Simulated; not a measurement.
A plane-wave DFT run (scalar-relativistic PAW potentials unless the input names others): input and command.

```yaml
crystal:
  lattice:
    - [3.645741015, 0.0, 0.0]
    - [-1.8228705075, 3.1573043346, 0.0]
    - [0.0, 0.0, 6.0090849093]
  atoms:
    - { symbol: Al, position: [0.3333333333, 0.6666666667, 0.0007073209] }
    - { symbol: Al, position: [0.6666666667, 0.3333333333, 0.5007073209] }
    - { symbol: P, position: [0.3333333333, 0.6666666667, 0.3742926791] }
    - { symbol: P, position: [0.6666666667, 0.3333333333, 0.8742926791] }
basis:
  ecutwfc: 420
kpoints:
  mp_grid: { grid: [12, 12, 6] }
hamiltonian:
  xc: lda
scf:
  occupations: { method: cold, width: 0.15 }
  mixing: { preconditioner: kerker_dos }
output:
  forces: true
  eigenvalues: true
  stress: true
```

```bash
dft run input.yaml --threads 1 --pin off --max-ram 3072MiB --backend cpu --events-out ev --progress --plain --runs-dir out
```

Abridged log:
```
Pseudopotentials: kind: paw
Pseudopotential: Al, paw, valence charge 3, recommended cutoff 420 eV (normal)
Pseudopotential: P, paw, valence charge 5, recommended cutoff 420 eV (normal)
Functional definition: SPW92
Crystal: 4 atoms, lattice volume = 69.169 Å³
Basis set: ecut = 420 eV, 1317 PW (Γ)
Bands: 12, of which v1, the nominal top of the filled ones, is band 8 counted from 1 (7 counted from 0)
Symmetry: 12 space group operations
Space group: P63mc (ITA 186), of the structure as read, at distance tolerance 4.1e-5 Å
k-points: 76 of 864 (time reversal used)
Initial density: superposition of atomic densities (neutral atoms: chi_scale 0, normalization atom), corrected by the library's trained network
Initial wavefunctions: pseudopotential atomic-orbital guess
Functional: x = slater, c = lda
SCF iter   1: F=—  HF=-2479.526374 eV  |F-HF|=—  |Δ(HF+E_count)|=         —  Δρ=4.12e-3  dr2=9.25e-3  ethr=1.77e-3  ⟨swp⟩=6.8  Hψ=7109  notcnv=0
SCF iter   2: F=—  HF=-2479.523260 eV  |F-HF|=—  |Δ(HF+E_count)|=   3.11e-3  S|Δr|=    0.00e0  Δρ=1.89e-3  dr2=1.31e-3  ethr=5.78e-5  ⟨swp⟩=2.4  Hψ=2044  notcnv=0
SCF iter   3: F=—  HF=-2479.522958 eV  |F-HF|=—  |Δ(HF+E_count)|=   3.02e-4  S|Δr|=    0.00e0  Δρ=3.72e-4  dr2=7.67e-5  ethr=8.22e-6  ⟨swp⟩=2.1  Hψ=1497  notcnv=0
SCF iter   4: F=—  HF=-2479.522945 eV  |F-HF|=—  |Δ(HF+E_count)|=   1.32e-5  S|Δr|=    0.00e0  Δρ=3.34e-5  dr2=5.37e-7  ethr=4.80e-7  ⟨swp⟩=2.5  Hψ=1541  notcnv=0
SCF iter   5: F=-2479.522945 eV  HF=-2479.522945 eV  |F-HF|=2.47e-9  |Δ(HF+E_count)|=   2.68e-8  S|Δr|=    0.00e0  Δρ=5.61e-6  dr2=1.16e-8  ethr=6.25e-10  ⟨swp⟩=8.5  Hψ=5710  notcnv=0
SCF 1 converged in 5 iterations: F = -2479.522945 eV  dr2 = 1.16e-8
SCF converged after 5 iterations
Stability not checked: this state was not tested for a lower state beside it, because cold or Methfessel-Paxton smearing, or corrected tetrahedra, fill the levels in a way that the test cannot read (fill_not_monotonic; see scf.lower_state_search)
Free energy (F): -2479.522945 eV
Harris-Foulkes:  -2479.522945 eV  (|F-HF|=2.47e-9)
Internal energy: -2479.522945 eV  (E = F + TS)
E sigma→0 (E₀):  -2479.522945 eV
Fermi energy:    7.585943 eV
Step filling:    the computed levels leave a gap of 1.5655 eV = 10.4 smearing widths at the electron count; against every level under it full and every level over it empty, smearing changes F+E_penalty+E_count by +8.93e-16 meV and its σ→0 estimate by -2.07e-13 meV
--- Forces (eV/Å), atoms counted from 1 ---
  atom   1  Al     0.00000000     0.00000000     0.00000280
  atom   2  Al     0.00000000     0.00000000     0.00000280
  atom   3  P      0.00000000     0.00000000    -0.00001047
  atom   4  P      0.00000000     0.00000000    -0.00001047
--- Stress (GPa, compression-positive) ---
       18.000104       0.000000       0.000000
        0.000000      18.000104       0.000000
        0.000000       0.000000      18.000568
  P = ⅓ Tr σ = 18.0003 GPa (180.003 kbar)
```

Apart from outputs, empty bands and the relaxation, which only the reference makes, the input differs from a reference run on usual settings in scf.mixing.preconditioner: not typed → "kerker_dos"; scf.occupations.method: "fixed" → "cold"; scf.occupations.width: not typed → 0.15. The reference, at the same geometry, ended its own course with pressure 18.00 GPa, largest force 0.000 eV/Å, gap on the mesh 1.57 eV. This run converged in 5 SCF iterations with an energy at zero smearing within 0.01 meV/atom of the reference's, pressure 18.00 GPa, largest force 0.000 eV/Å, gap on the mesh 1.57 eV.

It took 16 s on 1 thread of AMD EPYC 7571 (shared host), peak memory 0.41 GiB.